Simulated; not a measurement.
The system is CsI.

```
Cs I
1.0
     4.56670    0.00000    0.00000
     0.00000    4.56670    0.00000
     0.00000    0.00000    4.56670
Cs I
1 1
Direct
  0.00000 0.00000 0.00000
  0.50000 0.50000 0.50000
```

| Quantity | Value |
| --- | --- |
| Program | unnamed code |
| Task | relaxation of cell and atoms |
| Functional | PBEsol |
| Potentials or basis | PseudoDojo PBEsol |
| Cutoff | 952 eV |
| Density cutoff | 3810 eV |
| k mesh | 5 × 5 × 5 |
| Occupations | fermi-dirac, width 0.1 eV |
| Spin | no spin polarisation |

At the start: pressure -0.5 GPa; volume 47.62 Å³/atom.

How do energy, volume and symmetry change on relaxing?

Over 3 steps the energy falls by 2.9 meV/atom and the volume is 45.59 Å³/atom (-4.3 %); space group Pm-3m (No. 221, to 0.05 Å).

The path:
| step | energy change (eV) | largest force (eV/Å) | pressure (GPa) | volume (Å³) |
| --- | --- | --- | --- | --- |
| 1 | 0.0000 | 0.0000 | -0.47 | 95.24 |
| 2 | -0.0008 | 0.0000 | -0.44 | 94.95 |
| 3 | -0.0058 | 0.0000 | 0.03 | 91.19 |

Final structure:
```xyz
2
Lattice="4.5011 0.0000 0.0000 0.0000 4.5011 0.0000 0.0000 0.0000 4.5011" Properties=species:S:1:pos:R:3 pbc="T T T"
Cs    0.0000    0.0000    0.0000
I     2.2505    2.2505    2.2505
```

Timing: the PBEsol cell relaxation behind this (2 atoms in its input) took 5.3 s (wall time) on 2 threads of Arm Neoverse V1. The host was shared, and the program was a development build.
